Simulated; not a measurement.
# Ag2S (Fm-3m): settings compared

One crystal, Ag2S, is run at these levels: BLYP, r2SCAN, PBE; tasks: band structure.

All numbers are computed with an electronic-structure code; they aren't measurements. Logs are shortened: lines on timing, memory, paths and dates and some standing lists are left out, and cuts for length are marked.

### Step 1. The crystal as given

It takes space group Fm-3m (No. 225, cubic). The conventional cell has a = 6.248 Å, b = 6.248 Å, c = 6.248 Å, α = 90.00°, β = 90.00°, γ = 90.00°. Around Ag (site symmetry -43m) lie 4 S at 2.71 Å. Around S (site symmetry m-3m) lie 8 Ag at 2.71 Å.

The cell is a database's computed one.

### Step 2. Band structure, BLYP

File input.yaml:

```yaml
crystal:
  lattice:
    - [0.0, 3.123988, 3.123988]
    - [3.123988, 0.0, 3.123988]
    - [3.123988, 3.123988, 0.0]
  atoms:
    - { symbol: Ag, position: [0.25, 0.25, 0.25] }
    - { symbol: Ag, position: [0.75, 0.75, 0.75] }
    - { symbol: S, position: [0.0, 0.0, 0.0] }
hamiltonian:
  xc: blyp
  pseudopotentials: { kind: paw }
kpoints:
  mp_grid: { grid: [7, 7, 7] }
  band_path:
    path:
      - [[0.0, 0.0, 0.0], [0.5, 0.0, 0.5], [0.5, 0.25, 0.75], [0.375, 0.375, 0.75], [0.0, 0.0, 0.0], [0.5, 0.5, 0.5], [0.625, 0.25, 0.625], [0.5, 0.25, 0.75], [0.5, 0.5, 0.5], [0.375, 0.375, 0.75]]
      - [[0.625, 0.25, 0.625], [0.5, 0.0, 0.5]]
    npoints: 14
scf:
  occupations: { method: fermi_dirac, width: 0.05 }
  n_extra_bands: 7
output:
  forces: true
  stress: true
  eigenvalues: true
  fatbands: false
```

Potentials or basis: built-in PAW.

The run is started by

```sh
$ dft run input.yaml --threads 2 --pin off --max-ram 5632MiB --backend cpu --events-out ev --progress --plain --runs-dir out
```

Standard output:

```text
Warning: RAYON_NUM_THREADS=2 ignored (pool sized by the plan → 2); use --threads N
scf.n_extra_bands = 7 over 22 filled bands (N_el = 44.0): the run solves 29 bands
Engine: dft, x86_64-unknown-linux-gnu
Pseudopotentials: kind: paw
Pseudopotential: Ag, paw, valence charge 19, recommended cutoff 420 eV (normal), Ag.paw
Pseudopotential: S, paw, valence charge 6, recommended cutoff 420 eV (normal), S.paw
Functional definition: BLYP
  parameter beta = 0.0042
  parameter a = 0.04918
  parameter b = 0.132
  parameter c = 0.2533
  parameter d = 0.349
  exchange = b88_x(beta = beta)
  correlation = lyp_c(a = a, b = b, c = c, d = d)
Crystal: 3 atoms, lattice volume = 60.976 Å³
Basis set: ecut = 420 eV, 1243 PW (Γ), exchange–correlation on 60×60×60 points (8 copies of the dense FFT grid, shifted against one another)
Bands: 29, of which v1, the nominal top of the filled ones, is band 22 counted from 1 (21 counted from 0)
Symmetry: 48 space group operations
Space group: Fm-3m (ITA 225), of the structure as read, at distance tolerance 3.9e-5 Å
k-points: 20 of 343
Non-local potential: Ag, projectors of the file, l = 0: 3, l = 1: 2, l = 2: 2, l = 3: 1
Non-local potential: S, projectors of the file, l = 0: 2, l = 1: 2, l = 2: 2
PAW form: soft (Blöchl's): semilocal exchange-correlation on the pseudo side does not see the compensation charge
PAW frozen core: Ag, regenerated for the run's functional, and the local potential with it (the file was generated under x = pbe(κ = 0.804, μ = 0.2195149727645171), c = pbe(β = 0.06672455060314922))
PAW frozen core: S, regenerated for the run's functional, and the local potential with it (the file was generated under x = pbe(κ = 0.804, μ = 0.2195149727645171), c = pbe(β = 0.06672455060314922))
PAW one-centre angular grid: Ag, 590 points (default); XC on 64 Gauss nodes
PAW one-centre angular grid: S, 110 points (default); XC on 64 Gauss nodes
Initial density: superposition of atomic densities (neutral atoms: chi_scale 0, normalization atom), corrected by the library's trained network
Initial wavefunctions: pseudopotential atomic-orbital guess
Functional: x = b88, c = lyp
SCF iter   1: F=—  HF=-16118.110306 eV  |F-HF|=—  |Δ(HF+E_count)|=         —  Δρ=6.34e-3  dr2=2.79e-2  ethr=1.77e-3  ⟨swp⟩=5.4  Hψ=2277  notcnv=0  defer=5
preconditioner: auto → none  [insulator: Δε(μ)=0.278 eV  Ē_g=10.749 eV  σ=0.050 eV  W_gap=0.77  n_scr=14 (ndim 8)  ℏωp=25.2 eV  f_vac=0.069  D(μ)=0.12/eV (n_scr^D=0)  ε∞_Penn≈6.5]
SCF iter   2: F=—  HF=-16118.103929 eV  |F-HF|=—  |Δ(HF+E_count)|=   6.38e-3  Δρ=2.35e-3  dr2=3.12e-3  ethr=6.34e-5  ⟨swp⟩=2.0  Hψ=1114  notcnv=0  defer=42
SCF iter   3: F=—  HF=-16118.103332 eV  |F-HF|=—  |Δ(HF+E_count)|=   5.97e-4  Δρ=1.29e-3  dr2=5.11e-4  ethr=7.09e-6  ⟨swp⟩=2.0  Hψ=783  notcnv=0  defer=42
SCF iter   4: F=—  HF=-16118.103402 eV  |F-HF|=—  |Δ(HF+E_count)|=   6.95e-5  Δρ=6.65e-4  dr2=2.72e-4  ethr=1.16e-6  ⟨swp⟩=2.8  Hψ=925  notcnv=0  defer=42
SCF iter   5: F=—  HF=-16118.103333 eV  |F-HF|=—  |Δ(HF+E_count)|=   6.87e-5  Δρ=1.33e-4  dr2=5.09e-6  ethr=6.17e-7  ⟨swp⟩=2.0  Hψ=754  notcnv=0  defer=42
SCF iter   6: F=—  HF=-16118.103311 eV  |F-HF|=—  |Δ(HF+E_count)|=   2.23e-5  Δρ=1.11e-5  dr2=4.71e-8  ethr=2.27e-10  ⟨swp⟩=7.5  Hψ=2931  notcnv=0
SCF iter   7: F=-16118.103311 eV  HF=-16118.103311 eV  |F-HF|=5.58e-10  |Δ(HF+E_count)|=   3.16e-8  Δρ=2.22e-6  dr2=1.89e-9  ethr=1.07e-10  ⟨swp⟩=2.0  Hψ=1848  notcnv=0
SCF 1 converged in 7 iterations: F = -16118.103311 eV  dr2 = 1.89e-9
NSCF: frozen V_eff on 142 k-points
SCF converged after 7 iterations
Free energy (F): -16118.103311 eV
Harris-Foulkes:  -16118.103311 eV  (|F-HF|=5.58e-10)
Internal energy: -16118.101921 eV  (E = F + TS)
E sigma→0 (E₀):  -16118.102616 eV
Entropy (-TS):   -0.001389 eV (-0.463 meV/atom)
Fermi energy:    11.519303 eV
--- Per-component energies (eV) ---
  E_band       = -632.147271
  E_kinetic    = 1164.104310
  E_local      = -5849.408253  (includes V_loc(G=0)·N_el)
  E_nonlocal   = 189.296849
  E_hartree    = 2618.978758
  E_xc         = -459.683425
  E_vxc        = -545.963436  (∫ρ·V_xc dr)
  E_paw        = -8448.759885  (= ΣΔE_a)
  E_vpaw       = -828.137217  (= ΣTr[D̂ρ^β])
  E_aug_tail   = 0.000570  (compensation charges beyond the density's cutoff)
  E_ewald      = -5332.816025
  E_core_change = 0.185180  (= ΣΔE_core)
  E_smearing   = -0.001389  (= −TS)
  E_closure    = 0.000000  (closes the sum)
  Σ components = -16118.103311   (vs F -16118.103311, Δ=0.00e0)
--- Forces (eV/Å), atoms counted from 1 ---
  atom   1  Ag     0.00000000     0.00000000    -0.00000000
  atom   2  Ag    -0.00000000     0.00000000     0.00000000
  atom   3  S     -0.00000000    -0.00000000    -0.00000000
  max |Σ_I F_I| component: 6.94e-18 eV/Å
--- Stress (GPa, compression-positive) ---
        4.939736       0.000000      -0.000000
        0.000000       4.939736      -0.000000
       -0.000000      -0.000000       4.939736
  P = ⅓ Tr σ = 4.9397 GPa (49.397 kbar)
--- Band table (eV; the first three rows and the last of 20) ---
  k-point 0: bands = ["-79.6534", "-79.6482", "-43.1652", "-43.1652", "-43.1652", "-43.1371", "-43.1371", "-43.1371", "-1.6758", "5.9694", "5.9694", "5.9694", "6.8470", "6.8470", "8.3794", "8.3794", "8.3794", "8.9150", "8.9150", "10.2848", "11.4608", "11.4608", "11.4608", "16.0371", "16.0371", "16.0371", "19.5602", "22.0673", "22.0673"]
  k-point 1: bands = ["-79.6531", "-79.6484", "-43.1639", "-43.1638", "-43.1638", "-43.1386", "-43.1385", "-43.1385", "-1.6113", "5.9587", "6.0393", "6.0393", "6.9321", "6.9321", "8.2732", "8.3113", "8.3113", "8.7732", "8.7732", "9.9964", "11.3377", "11.3377", "11.7099", "15.4435", "16.4024", "16.4024", "20.4534", "20.8340", "20.8340"]
  k-point 2: bands = ["-79.6524", "-79.6491", "-43.1602", "-43.1600", "-43.1600", "-43.1427", "-43.1425", "-43.1425", "-1.4624", "6.0263", "6.2216", "6.2216", "7.1759", "7.1759", "8.0348", "8.1139", "8.1139", "8.4183", "8.4183", "9.2088", "11.1306", "11.1306", "12.0484", "15.3966", "17.0266", "17.0266", "20.1723", "20.5168", "20.5168"]
  k-point 19: bands = ["-79.6509", "-79.6507", "-43.1699", "-43.1677", "-43.1553", "-43.1475", "-43.1352", "-43.1331", "-1.2200", "6.1394", "6.3911", "6.8038", "7.3407", "7.3739", "7.9032", "7.9229", "8.0893", "8.1919", "8.2343", "8.3815", "9.4975", "9.7586", "14.8537", "16.0519", "16.0943", "17.1640", "20.0237", "20.7183", "22.7113"]
```

bands.tsv:

```text
# k_distance	band_0	band_1	band_2	band_3	band_4	band_5	band_6	band_7	band_8	band_9	band_10	band_11	band_12	band_13	band_14	band_15	band_16	band_17	band_18	band_19	band_20	band_21	band_22	band_23	band_24	band_25	band_26	band_27	band_28
# fermi_ev = 11.519303
[... 159 lines left out ...]
6.429975	-91.170939	-91.169201	-54.690549	-54.687446	-54.687445	-54.653878	-54.653877	-54.651293	-12.731556	-5.944435	-4.523625	-4.520269	-4.452354	-4.293591	-4.046236	-3.601084	-3.600773	-3.061741	-2.642762	-2.233021	-2.216227	-2.111369	2.486103	2.790819	5.416912	8.028717	8.031409	9.964864	10.509548
6.455372	-91.170943	-91.169198	-54.690555	-54.687469	-54.687469	-54.653861	-54.653861	-54.651289	-12.731561	-5.946503	-4.519024	-4.519024	-4.453361	-4.296240	-4.049784	-3.601140	-3.601140	-3.060879	-2.634786	-2.224826	-2.224826	-2.111648	2.479187	2.785044	5.420079	8.039868	8.039868	9.951248	10.514599
```

It took 1.1 s on 2 threads of AMD EPYC 9R45 (Zen 5), shared host; peak memory 0.51 GiB.

Results:

```
Free energy            : -16118.1033 eV
Pressure               : 4.9 GPa
Band gap on the k mesh : none (metal or under the smearing width)
```

Levels at the corners of the path, in eV from the Fermi level:
```tsv
point	band 19	band 20	band 21	band 22	band 23	band 24	band 25	band 26
Γ	-2.60	-1.23	-0.06	-0.06	-0.06	4.52	4.52	4.52
X	-2.63	-2.22	-2.22	-2.11	2.48	2.78	5.42	8.04
W	-3.28	-3.03	-2.05	-2.05	4.29	4.29	4.58	4.78
K	-3.23	-3.22	-2.04	-1.54	2.64	4.29	4.89	6.94
Γ	-2.60	-1.23	-0.06	-0.06	-0.06	4.52	4.52	4.52
L	-3.65	-3.27	-0.53	-0.53	0.63	4.90	5.71	5.71
U	-3.23	-3.22	-2.04	-1.54	2.64	4.29	4.89	6.94
W	-3.28	-3.03	-2.05	-2.05	4.29	4.29	4.58	4.78
L	-3.65	-3.27	-0.53	-0.53	0.63	4.90	5.71	5.71
K	-3.23	-3.22	-2.04	-1.54	2.64	4.29	4.89	6.94
U	-3.23	-3.22	-2.04	-1.54	2.64	4.29	4.89	6.94
X	-2.63	-2.22	-2.22	-2.11	2.48	2.78	5.42	8.04
```

Caveat: the PAW data sets come from PBE, with cores solved anew for the run's functional, which leaves a small shift of forces and pressure.

### Step 3. Band structure, r2SCAN

Changes to input.yaml since step 2:

```diff
@@ -10,3 +10,3 @@
 hamiltonian:
-  xc: blyp
+  xc: r2scan
   pseudopotentials: { kind: paw }
@@ -27 +27,5 @@
   fatbands: false
+  write_density: true
+  write_potential: true
+  elf: true
+  volumetric_format: npy
```

Potentials or basis: built-in PAW.

The run is started by

```sh
$ dft run input.yaml --threads 2 --pin off --max-ram 5632MiB --backend cpu --events-out ev --progress --plain --runs-dir out
```

Standard output:

```text
Warning: RAYON_NUM_THREADS=2 ignored (pool sized by the plan → 2); use --threads N
scf.n_extra_bands = 7 over 22 filled bands (N_el = 44.0): the run solves 29 bands
Engine: dft, x86_64-unknown-linux-gnu
Pseudopotentials: kind: paw
Pseudopotential: Ag, paw, valence charge 19, recommended cutoff 500 eV (meta_gga), Ag.paw
Pseudopotential: S, paw, valence charge 6, recommended cutoff 500 eV (meta_gga), S.paw
Functional definition: r2SCAN
  parameter k0 = 0.174
  parameter k1 = 0.065
  parameter a1 = 4.9479
  exchange = r2scan_x(k0 = k0, k1 = k1, a1 = a1)
  correlation = r2scan_c
Crystal: 3 atoms, lattice volume = 60.976 Å³
Basis set: ecut = 500 eV, 1471 PW (Γ), exchange–correlation on 144×144×144 points (64 copies of the dense FFT grid, shifted against one another)
Bands: 29, of which v1, the nominal top of the filled ones, is band 22 counted from 1 (21 counted from 0)
Symmetry: 48 space group operations
Space group: Fm-3m (ITA 225), of the structure as read, at distance tolerance 3.9e-5 Å
k-points: 20 of 343
Non-local potential: Ag, projectors of the file, l = 0: 3, l = 1: 2, l = 2: 2, l = 3: 1
Non-local potential: S, projectors of the file, l = 0: 2, l = 1: 2, l = 2: 2
PAW form: soft (Blöchl's): semilocal exchange-correlation on the pseudo side does not see the compensation charge
PAW frozen core: Ag, regenerated for the run's functional (the file was generated under x = pbe(κ = 0.804, μ = 0.2195149727645171), c = pbe(β = 0.06672455060314922))
PAW frozen core: S, regenerated for the run's functional (the file was generated under x = pbe(κ = 0.804, μ = 0.2195149727645171), c = pbe(β = 0.06672455060314922))
PAW one-centre angular grid: Ag, 590 points (default); XC on 160 Gauss nodes
PAW one-centre angular grid: S, 302 points (default); XC on 160 Gauss nodes
Initial density: superposition of atomic densities (neutral atoms: chi_scale 0, normalization atom), corrected by the library's trained network
Initial wavefunctions: pseudopotential atomic-orbital guess
Functional: x = r2scan, c = r2scan; τ floored in thin density (d = 2e-4 eV/Å³)
SCF iter   1: F=—  HF=-16113.906199 eV  |F-HF|=—  |Δ(HF+E_count)|=         —  Δρ=1.02e-2  dr2=6.13e-2  dr2_τ=6.58e-3  ethr=1.77e-3  ⟨swp⟩=5.5  Hψ=2350  notcnv=0  defer=6
preconditioner: auto → none  [insulator: Δε(μ)=0.467 eV  Ē_g=11.364 eV  σ=0.050 eV  W_gap=0.78  n_scr=14 (ndim 8)  ℏωp=25.2 eV  f_vac=0.068  D(μ)=0.10/eV (n_scr^D=0)  ε∞_Penn≈5.9]
SCF iter   2: F=—  HF=-16113.901218 eV  |F-HF|=—  |Δ(HF+E_count)|=   4.98e-3  Δρ=6.21e-3  dr2=1.42e-2  dr2_τ=2.48e-3  ethr=1.39e-4  ⟨swp⟩=2.0  Hψ=1074  notcnv=0  defer=43
SCF iter   3: F=—  HF=-16113.898208 eV  |F-HF|=—  |Δ(HF+E_count)|=   3.01e-3  Δρ=2.48e-3  dr2=1.62e-3  dr2_τ=1.56e-4  ethr=3.22e-5  ⟨swp⟩=2.2  Hψ=895  notcnv=0  defer=43
SCF iter   4: F=—  HF=-16113.898323 eV  |F-HF|=—  |Δ(HF+E_count)|=   1.15e-4  Δρ=5.05e-4  dr2=1.10e-4  dr2_τ=9.19e-6  ethr=3.67e-6  ⟨swp⟩=1.4  Hψ=554  notcnv=0  defer=43
SCF iter   5: F=—  HF=-16113.898313 eV  |F-HF|=—  |Δ(HF+E_count)|=   9.66e-6  Δρ=8.12e-5  dr2=2.79e-6  dr2_τ=3.61e-7  ethr=2.50e-7  ⟨swp⟩=2.0  Hψ=818  notcnv=0  defer=43
SCF iter   6: F=—  HF=-16113.898328 eV  |F-HF|=—  |Δ(HF+E_count)|=   1.44e-5  Δρ=1.66e-5  dr2=1.85e-7  dr2_τ=1.71e-8  ethr=6.34e-9  ⟨swp⟩=2.3  Hψ=851  notcnv=0  defer=43
SCF iter   7: F=-16113.898328 eV  HF=-16113.898328 eV  |F-HF|=3.09e-10  |Δ(HF+E_count)|=   2.12e-8  Δρ=2.23e-6  dr2=2.16e-9  dr2_τ=2.88e-10  ethr=2.27e-10  ⟨swp⟩=12.6  Hψ=3844  notcnv=0
SCF 1 converged in 7 iterations: F = -16113.898328 eV  dr2 = 2.16e-9
NSCF: frozen V_eff on 142 k-points
SCF converged after 7 iterations
Free energy (F): -16113.898328 eV
Harris-Foulkes:  -16113.898328 eV  (|F-HF|=3.09e-10)
Internal energy: -16113.897320 eV  (E = F + TS)
E sigma→0 (E₀):  -16113.897824 eV
Entropy (-TS):   -0.001008 eV (-0.336 meV/atom)
Fermi energy:    10.936776 eV
--- Per-component energies (eV) ---
  E_band       = -690.846210
  E_kinetic    = 1162.258540
  E_local      = -5858.910936  (includes V_loc(G=0)·N_el)
  E_nonlocal   = 196.054205
  E_hartree    = 2625.039159
  E_xc         = -445.699244
  E_vxc        = -615.877856  (∫ρ·V_xc dr)
  E_paw        = -8458.694761  (= ΣΔE_a)
  E_vpaw       = -866.344351  (= ΣTr[D̂ρ^β])
  E_aug_tail   = 0.000130  (compensation charges beyond the density's cutoff)
  E_vtau       = 41.894168  (kinetic-family band-sum trace: ∫τ·v_τ [+ j·A + Jᵃ·Aᵃ] dr)
  E_ewald      = -5332.816025
  E_core_change = -1.128388  (= ΣΔE_core)
  E_smearing   = -0.001008  (= −TS)
  E_closure    = -0.000000  (closes the sum)
  Σ components = -16113.898328   (vs F -16113.898328, Δ=0.00e0)
--- Forces (eV/Å), atoms counted from 1 ---
  atom   1  Ag     0.00000000     0.00000000     0.00000000
  atom   2  Ag    -0.00000000    -0.00000000     0.00000000
  atom   3  S     -0.00000000     0.00000000    -0.00000000
  max |Σ_I F_I| component: 9.25e-18 eV/Å
--- Stress (GPa, compression-positive) ---
       -1.817317       0.000000      -0.000000
        0.000000      -1.817317       0.000000
        0.000000       0.000000      -1.817317
  P = ⅓ Tr σ = -1.8173 GPa (-18.173 kbar)
--- Band table (eV; the first three rows and the last of 20) ---
  k-point 0: bands = ["-82.7064", "-82.7011", "-45.3754", "-45.3754", "-45.3754", "-45.3471", "-45.3471", "-45.3471", "-2.7941", "5.1830", "5.1830", "5.1830", "6.1602", "6.1602", "7.7044", "7.7044", "7.7044", "8.2329", "8.2329", "10.0359", "10.8722", "10.8722", "10.8722", "15.8569", "15.8569", "15.8569", "19.8491", "21.7465", "21.7465"]
  k-point 1: bands = ["-82.7062", "-82.7013", "-45.3741", "-45.3740", "-45.3740", "-45.3486", "-45.3486", "-45.3486", "-2.7296", "5.1824", "5.2558", "5.2558", "6.2463", "6.2463", "7.5978", "7.6358", "7.6358", "8.0937", "8.0937", "9.5678", "10.7429", "10.7429", "11.3013", "15.2859", "16.2244", "16.2244", "20.5130", "20.5305", "20.5305"]
  k-point 2: bands = ["-82.7054", "-82.7021", "-45.3704", "-45.3702", "-45.3702", "-45.3528", "-45.3525", "-45.3525", "-2.5807", "5.2735", "5.4450", "5.4450", "6.4930", "6.4930", "7.3584", "7.4364", "7.4364", "7.7429", "7.7429", "8.6235", "10.5218", "10.5218", "11.8346", "15.1809", "16.8163", "16.8163", "19.9183", "20.2572", "20.2572"]
  k-point 19: bands = ["-82.7039", "-82.7036", "-45.3803", "-45.3780", "-45.3654", "-45.3576", "-45.3452", "-45.3430", "-2.3385", "5.4156", "5.6670", "6.0604", "6.6617", "6.6893", "7.2263", "7.2490", "7.4110", "7.5331", "7.5603", "7.6925", "8.8469", "9.1084", "14.6608", "15.6973", "15.9803", "17.0006", "19.9337", "20.6614", "22.6757"]
```

Wall time 2.1 s (2 threads of AMD EPYC 9R45 (Zen 5), shared host); peak memory 0.68 GiB.

What came out:

- Free energy: -16113.8983 eV
- Pressure: -1.8 GPa
- Band gap on the k mesh: none (metal or under the smearing width)

Levels at the corners of the path, in eV from the Fermi level:
```
point  band 18  band 19  band 20  band 21  band 22  band 23  band 24  band 25  band 26  band 27
    Γ    -2.70    -2.70    -0.90    -0.06    -0.06    -0.06     4.92     4.92     4.92     8.91
    X    -3.15    -2.73    -2.30    -2.30    -2.18     2.61     3.21     6.02     8.65     8.65
    W    -3.43    -3.37    -3.15    -2.12    -2.12     4.66     4.78     4.78     5.21     9.75
    K    -3.32    -3.32    -3.31    -2.10    -1.61     2.97     4.57     5.44     7.42     7.68
    Γ    -2.70    -2.70    -0.90    -0.06    -0.06    -0.06     4.92     4.92     4.92     8.91
    L    -3.75    -3.75    -3.35    -0.56    -0.56     1.07     5.22     6.01     6.01     8.64
    U    -3.32    -3.32    -3.31    -2.10    -1.61     2.97     4.57     5.44     7.42     7.68
    W    -3.43    -3.37    -3.15    -2.12    -2.12     4.66     4.78     4.78     5.21     9.75
    L    -3.75    -3.75    -3.35    -0.56    -0.56     1.07     5.22     6.01     6.01     8.64
    K    -3.32    -3.32    -3.31    -2.10    -1.61     2.97     4.57     5.44     7.42     7.68
    U    -3.32    -3.32    -3.31    -2.10    -1.61     2.97     4.57     5.44     7.42     7.68
    X    -3.15    -2.73    -2.30    -2.30    -2.18     2.61     3.21     6.02     8.65     8.65
```

Caveat: the PAW data sets come from PBE, with cores solved anew for the run's functional, which leaves a small shift of forces and pressure.

### Step 4. Band structure, PBE

Changes to input.yaml since step 3:

```diff
@@ -10,3 +10,3 @@
 hamiltonian:
-  xc: r2scan
+  xc: pbe
   pseudopotentials: { kind: paw }
@@ -27,5 +27 @@
   fatbands: false
-  write_density: true
-  write_potential: true
-  elf: true
-  volumetric_format: npy
```

The run is started by

```sh
$ dft run input.yaml --threads 2 --pin off --max-ram 5632MiB --backend cpu --events-out ev --progress --plain --runs-dir out
```

Run time: 2.1 s. Hardware: 2 threads of Intel Xeon Platinum 8488C (Sapphire Rapids), shared host; peak memory 0.44 GiB.

The run converged. Its results:

| Property | Result |
| --- | --- |
| Free energy | -16083.1191 eV |
| Pressure | -0.3 GPa |
| Band gap on the k mesh | none (metal or under the smearing width) |

Levels at the corners of the path, in eV from the Fermi level:
| point | band 18 | band 19 | band 20 | band 21 | band 22 | band 23 | band 24 | band 25 | band 26 | band 27 |
| --- | --- | --- | --- | --- | --- | --- | --- | --- | --- | --- |
| Γ | -2.55 | -2.55 | -1.25 | -0.05 | -0.05 | -0.05 | 4.41 | 4.41 | 4.41 | 8.27 |
| X | -3.01 | -2.58 | -2.25 | -2.25 | -2.08 | 2.31 | 2.83 | 5.52 | 8.01 | 8.01 |
| W | -3.30 | -3.23 | -3.12 | -2.02 | -2.02 | 4.35 | 4.35 | 4.42 | 4.67 | 9.13 |
| K | -3.21 | -3.19 | -3.18 | -2.01 | -1.55 | 2.58 | 4.24 | 4.97 | 6.85 | 7.20 |
| Γ | -2.55 | -2.55 | -1.25 | -0.05 | -0.05 | -0.05 | 4.41 | 4.41 | 4.41 | 8.27 |
| L | -3.61 | -3.61 | -3.23 | -0.52 | -0.52 | 0.64 | 4.87 | 5.59 | 5.59 | 8.20 |
| U | -3.21 | -3.19 | -3.18 | -2.01 | -1.55 | 2.58 | 4.24 | 4.97 | 6.85 | 7.20 |
| W | -3.30 | -3.23 | -3.12 | -2.02 | -2.02 | 4.35 | 4.35 | 4.42 | 4.67 | 9.13 |
| L | -3.61 | -3.61 | -3.23 | -0.52 | -0.52 | 0.64 | 4.87 | 5.59 | 5.59 | 8.20 |
| K | -3.21 | -3.19 | -3.18 | -2.01 | -1.55 | 2.58 | 4.24 | 4.97 | 6.85 | 7.20 |
| U | -3.21 | -3.19 | -3.18 | -2.01 | -1.55 | 2.58 | 4.24 | 4.97 | 6.85 | 7.20 |
| X | -3.01 | -2.58 | -2.25 | -2.25 | -2.08 | 2.31 | 2.83 | 5.52 | 8.01 | 8.01 |

### Step 5. Overview

```tsv
level	cutoff (eV)	gap on the mesh (eV)	pressure (GPa)
BLYP	420	none	4.9
r2SCAN	500	none	-1.8
PBE	420	none	-0.3
```

Alike in all rows: task band structure; potentials or basis built-in PAW; no spin polarisation; cell as given; k mesh 7 × 7 × 7; smearing fermi-dirac 0.05 eV.

Every run on the cell as given and a fine mesh finds a metal. The pressure there spans -1.8 GPa (r2SCAN) to 4.9 GPa (BLYP); a positive pressure means that this level wants a larger cell, a negative one a smaller.

Caveats: the PAW data sets come from PBE, with cores solved anew for the run's functional, which leaves a small shift of forces and pressure (some runs).

Total energies depend on the potentials used, so only differences within one code and one set of settings carry meaning.
